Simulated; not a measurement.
**Polymorphs of Nb2GaC**

All numbers below come from DFT PBE, scalar-relativistic, plane waves, PAW. Settings: cutoff 420 eV, Γ-centred meshes no coarser than 0.19 Å⁻¹ for metals and 0.3 Å⁻¹ for insulators (2π included), Gaussian smearing.

All energies are static (0 K, no zero-point motion). Only the structures computed here compete, so a lower one can exist. The k mesh leaves about 4 meV/atom of noise in metals. No run is spin-polarised.

```
#                      started from         space group  atoms  V (Å³/atom)  ΔE (meV/atom)  gap on mesh (eV)
1                     database cell  P6_3/mmc (No. 194)      8         14.6              0              0.00
2  sites of a reported ZnCu2Ni cell    P4/mmm (No. 123)      4         14.0           1186              0.00
```

The lowest structure: Space group P6_3/mmc (No. 194), hexagonal, a = 3.147 Å, c = 13.616 Å. Around Nb lie 3 C at 2.19 Å; Ga is coordinated by 6 Nb at 2.84 Å and 6 Ga at 3.15 Å; C is coordinated by 6 Nb at 2.19 Å. Its energy against the elements is -0.55 eV/atom. Formation energies are uncorrected and refer to the lowest elemental structures computed at the same level.

```cif
data_structure
_symmetry_space_group_name_H-M 'P6_3/mmc'
_symmetry_Int_Tables_number 194
_cell_length_a 3.1473
_cell_length_b 3.1473
_cell_length_c 13.6165
_cell_angle_alpha 90.000
_cell_angle_beta 90.000
_cell_angle_gamma 120.000
_cell_volume 116.81
loop_
_atom_site_label
_atom_site_type_symbol
_atom_site_symmetry_multiplicity
_atom_site_Wyckoff_symbol
_atom_site_fract_x
_atom_site_fract_y
_atom_site_fract_z
_atom_site_occupancy
Nb1 Nb 4 f 0.66667 0.33333 0.91059 1
Ga1 Ga 2 d 0.66667 0.33333 0.25000 1
C1 C 2 a 0.00000 0.00000 0.00000 1
```

The second: Space group P4/mmm (No. 123), tetragonal, a = 4.156 Å, c = 3.238 Å. Nb is coordinated by 4 C at 2.63 Å, 4 Ga at 2.63 Å, 4 Nb at 2.94 Å and 2 Nb at 3.24 Å; Ga has 8 Nb at 2.63 Å, 4 C at 2.94 Å and 2 Ga at 3.24 Å; around C lie 8 Nb at 2.63 Å, 4 Ga at 2.94 Å and 2 C at 3.24 Å.

Timing: 8 of the runs behind this needed 2.5 s to 4.2 min of wall time each (median 46 s), on 1 to 4 threads of Arm Neoverse V2 (where recorded). Some hosts were shared, so the times are rough. The program was a development build.
